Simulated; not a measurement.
Crystal: TaC.

```
Ta C
1.0
     0.00000    2.22300    2.22300
     2.22300    0.00000    2.22300
     2.22300    2.22300    0.00000
Ta C
1 1
Cartesian
  0.0000 0.0000 0.0000
  2.2230 2.2230 2.2230
```

Base run:

```yaml
Program: an electronic-structure code
Functional: PBE
Potentials_or_basis: built-in PAW
Cutoff: "420 eV (not typed: the program's choice for these potentials)"
k_mesh: 10 × 10 × 10
Occupations: fermi-dirac, width 0.05 eV
Spin: no spin polarisation
```

Its results: band gap on the k mesh none (metal or under the smearing width); pressure 6.6 GPa.

After a change of settings the same cell gave: band gap on the k mesh none (metal or under the smearing width); pressure -7.6 GPa. Which change was it?
A. functional from PBE to revPBE
B. occupations from fermi-dirac, width 0.05 eV to gaussian, width 0.011 eV
C. functional from PBE to PBEsol
D. functional from PBE to LDA

D.

LDA binds more tightly than PBE, so the same cell stands under less pressure.

Caveats: spin-orbit coupling is left out, which moves the levels of the heavy elements; the PAW data sets come from PBE, with cores solved anew for the run's functional, which leaves a small shift of forces and pressure (some runs).

Time and hardware: 8 timed runs behind this (inputs of 2 atoms) took 0.69 to 64 s of wall time each (median 1.4 s), on 2 threads of Arm Neoverse V1. For example: PBE single point, 0.69 s; PBE band structure with spin-orbit coupling, 5.6 s. Each time covers all that its run computed. The hosts were shared, and the program was a development build.
